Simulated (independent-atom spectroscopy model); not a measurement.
**YbSb: microprobe k-ratios**

Material: YbSb, density 7.536 g/cm³ (from a DFT-relaxed cell). k-ratios are calculated against notional pure-element standards by Monte Carlo with 8000 tracks; absorption is included, secondary fluorescence is not, and H to Be give no line.

Beam 20 keV at normal incidence, take-off angle 40°.

```tsv
line	mass share (%)	k-ratio	k / mass fraction	escaping fraction	mean depth (nm)
Yb Lα	58.7	0.559	0.95	0.92	290
Sb Lα	41.3	0.369	0.89	0.74	360
```

Run: 0.80 s of CPU time on 1 thread of Intel(R) Xeon(R) Processor @ 2.60GHz (shared host), peak memory 0.87 GiB. The time includes the standards where they had not yet been cached.
